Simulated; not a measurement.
**BP under changes of volume**

One of the cells (11.643 Å³/atom); the others are scaled copies at fixed shape and fractional positions:

```
P B
1.0
     3.18832    0.00000    0.00000
    -1.59416    2.76116    0.00000
     0.00000    0.00000    5.29007
P B
2 2
Direct
  0.33333 0.66667 0.37459
  0.66667 0.33333 0.87459
  0.33333 0.66667 0.00041
  0.66667 0.33333 0.50041
```

Measurements of this composition are mostly on another form, of space group No. 216.

- Program: an electronic-structure code
- Functional: PBE
- Potentials or basis: all-electron LAPW, scalar-relativistic
- Cutoff: 283 eV (chosen from the basis error)
- Basis error allowed: 0.001 eV/atom
- k mesh: 10 × 10 × 5
- Occupations: fermi-dirac, width 0.05 eV
- Spin: no spin polarisation

```csv
volume (Å³/atom),energy over the lowest point (meV/atom),pressure (GPa),gap on the mesh (eV),largest force (eV/Å)
10.944,31.40,13.4,0.91,0.043
11.177,15.18,9.1,1.00,0.029
11.410,?,?,?,?
11.643,0.00,1.6,1.17,0.004
11.876,0.02,-1.6,1.22,0.007
12.108,4.49,-4.5,1.25,0.018
12.341,13.02,-7.2,1.28,0.028
```

Problem. What does the run at 11.410 Å³/atom give?

Solution. Energy over the lowest point 4.89 meV/atom; pressure 5.2 GPa; gap on the mesh 1.09 eV; largest force 0.017 eV/Å.

Worked out: A Birch-Murnaghan fit of order 3 (a polynomial in V^(-2/3)) to the other rows has its minimum at 11.76 Å³/atom with B0 = V·E''(V) = 162 GPa and B' = 3.8 at fixed shape and positions, which overstates the stiffness. It gives 4.89 meV/atom at 11.410 Å³/atom, against the run's 4.89, and -dE/dV = 5.2 GPa, against 5.2. A parabola through the other rows of the gap, of slope 3.79 eV per unit of ln V there, gives 1.10 eV, against the run's 1.09.

Energies are extrapolated to zero smearing.

Caveats: an odd mesh through Γ misses points on the zone boundary, where band edges often lie.

Cost: 7 timed runs behind this (PBE single point; inputs of 4 atoms) took 3.1 to 3.3 s of wall time each (median 3.2 s), on 2 threads of AMD EPYC 9B45 (Zen 5). Launch command: `dft run input.yaml --threads 2 --pin off --max-ram 6144MiB --backend cpu --events-out ev --progress --plain --runs-dir out`. The hosts were shared, so the times are rough. The program was a development build.
